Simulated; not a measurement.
# Settings and field gradients in Ba₆Y₂Ti₄O₁₇

Cell: a Materials Project structure (computed, not necessarily an observed phase).

Space group P6_3/mmc (No. 194); a = 6.0023, c = 30.0197 Å, γ = 120.00°.

```csv
site,Wyckoff,site symmetry,x,y,z
Ba1,4f,3m.,0.3333,0.6667,0.3155
Ba3,4f,3m.,0.3333,0.6667,0.9104
Ba7,2a,-3m.,0.0000,0.0000,0.0000
Ba10,2b,-6m2,0.0000,0.0000,0.7500
Y,4e,3m.,0.0000,0.0000,0.1269
Ti17,4f,3m.,0.3333,0.6667,0.7962
Ti21,4f,3m.,0.3333,0.6667,0.0547
O25,6h,mm2,0.9632,0.4816,0.2500
O31,12k,.m.,0.1758,0.8242,0.8303
O43,12k,.m.,0.8318,0.1682,0.9226
O49,4f,3m.,0.6667,0.3333,0.4956
```

One atom of each set is listed.

Reference run. Method: Kohn–Sham DFT, PBE, plane waves and PAW, scalar-relativistic, 420 eV cutoff, Γ-centred 4×4×1 k-points, Fermi–Dirac smearing 0.02 eV.

It gives V_zz (10²¹ V/m²) Ba7 -13.99 (η 0.00), Y -3.99 (η 0.00), Ti21 -3.08 (η 0.00), among others. Each of these runs changes the input as listed (caps on SCF iterations aside):

A. basis.ecutwfc: not typed → 36.7 Ry; hamiltonian.xc: pbe → pbesol
B. scf.lower_state_search: not typed → off; scf.occupations.method: fermi_dirac → gaussian; scf.occupations.width: 0.02 → 0.15

(1) How does each run end, and how far do the gradients move?

Results:

(1) 

| run | Ba7 V_zz (η) | Y V_zz (η) | Ti21 V_zz (η) | largest change of a gradient tensor, all atoms | note |
| --- | --- | --- | --- | --- | --- |
| A | -13.58 (0.00) | -3.92 (0.00) | -3.04 (0.00) | 0.41 | converged; another functional |
| B | -13.99 (0.00) | -3.99 (0.00) | -3.08 (0.00) | 0.00 | converged |

Run A moves them most, on Ba7 (V_zz from -13.99 to -13.58); against its own size the tensor moves most on O31 among sites above 0.3 (by 0.17, V_zz from -0.82 to -0.95).

Run A changes basis.ecutwfc, hamiltonian.xc together, so the table can't tell their shares apart.

On the reference run: Without spin–orbit coupling (the program notes it for Ba and Y) the gradients can shift by some per cent, and by up to a factor of two, as the program warns.

Timing: 3 timed runs behind this (inputs of 58 atoms) needed 76 to 95 s of wall time each, on one thread of Intel Xeon Gold 6455B (Sapphire Rapids). Launch command: `dft run input.yaml --threads 1 --pin off --max-ram 3072MiB --backend cpu --events-out ev --progress --plain --runs-dir out`. The hosts were shared, so the times are rough. The program was a development build.
